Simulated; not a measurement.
## HfW₂: pressure against volume

HfW₂, Fd-3m, a = 7.619 Å. The structure is a COD entry; whether it is the stable form wasn't checked. The program: PBE, PAW, 420 eV, Γ-centred 8×8×8 mesh on 6 atoms, Gaussian smearing 0.10 eV; no spin polarisation. Symmetry fixes shape and atoms, so the cell is only scaled; pressure is positive in compression.

```
V (Å³/atom) P (GPa)
     16.215        ?
     16.768    24.78
     17.321    15.28
     17.874     7.09
     18.427     0.00
     18.979    -6.15
     19.532   -11.46
     20.269   -17.39
```

**Question.** Take V0 = 18.427 Å³/atom, fit the third-order Birch–Murnaghan form to the other rows, and predict the missing pressure.

**Answer.** With the Eulerian strain f = ½[(V0/V)^(2/3) − 1] and y = P/[3f(1 + 2f)^(5/2)], the form is the line y = B0 + 1.5 B0 (B0′ − 4) f. Rows (f, y): 0.03246, 217.4; 0.02106, 218.1; 0.01026, 218.9; -0.00974, 221.1; -0.01904, 221.1; -0.03077, 220.8. Means f = 0.0007050, y = 219.57; Σ(Δf)² = 0.003004, ΣΔfΔy = -0.1901; the slope is their ratio. y = 219.6 − 63.30 f GPa, so B0 = 219.6 GPa and B0′ = 4 + 2 × (-63.30)/(3 × 219.6) = 3.81. At V = 16.215, f = 0.04450, y = 216.78 and P = 35.82 GPa. The run gave 35.86 GPa, so the fit is 0.04 GPa too low, within twice the rms miss on the fitted rows (0.03 GPa).

Spin–orbit coupling is left out, which can shift energies with elements as heavy as these.

Cost: 8 runs of about 4.6 core-minutes in all, on Arm Neoverse N1 (shared hosts).